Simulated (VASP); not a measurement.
Here is a VASP 6.6.1 calculation.

File INCAR:

```
SYSTEM = TaS2
PREC = Accurate
ENCUT = 700
EDIFF = 1E-7
ISMEAR = 0
SIGMA = 0.05
LREAL = .FALSE.
LASPH = .TRUE.
NELM = 60
ALGO = Fast
ISIF = 2
LWAVE = .FALSE.
LCHARG = .FALSE.
LDIPOL = .TRUE.
IDIPOL = 3
DIPOL = 0.5 0.5 0.500
GGA = PE
NBANDS = 18
LVHAR = .TRUE.
LVACPOTAV = .TRUE.
```

The input KPOINTS:

```
regular mesh
0
G
  18 18 1
  0 0 0
```

Contents of POSCAR:

```
TaS2                                    
1.0
    3.3398581772     -0.0000000000      0.0000000000
   -1.6699290886      2.8924020285     -0.0000000000
    0.0000000000      0.0000000000     20.7904773326
  Ta              S             
     1     2
Direct
     0.0000000000000000    0.0000000000000000    0.5000000000000000
     0.3333333329999988    0.6666666670000012    0.4247804184655132
     0.3333333329999988    0.6666666670000012    0.5752195815344868
```

Potentials or basis: VASP PAW PBE potentials, release 64 (Ta_pv, S).

Run with:

```sh
$ cat potpaw_PBE.64/Ta_pv/POTCAR potpaw_PBE.64/S/POTCAR > POTCAR
$ mpirun -np 1 vasp_std > vasp.out
```

(1) Estimate the work function of the upper face.

(2) Estimate the work function of the lower face.

Answers

(1) 5.92 eV.

(2) 5.92 eV.

Timing: the PBE single point behind this (3 atoms in its input) needed 4 min on one MPI rank of Intel Xeon Platinum 8559C (Emerald Rapids). The host was shared, so the time is rough.
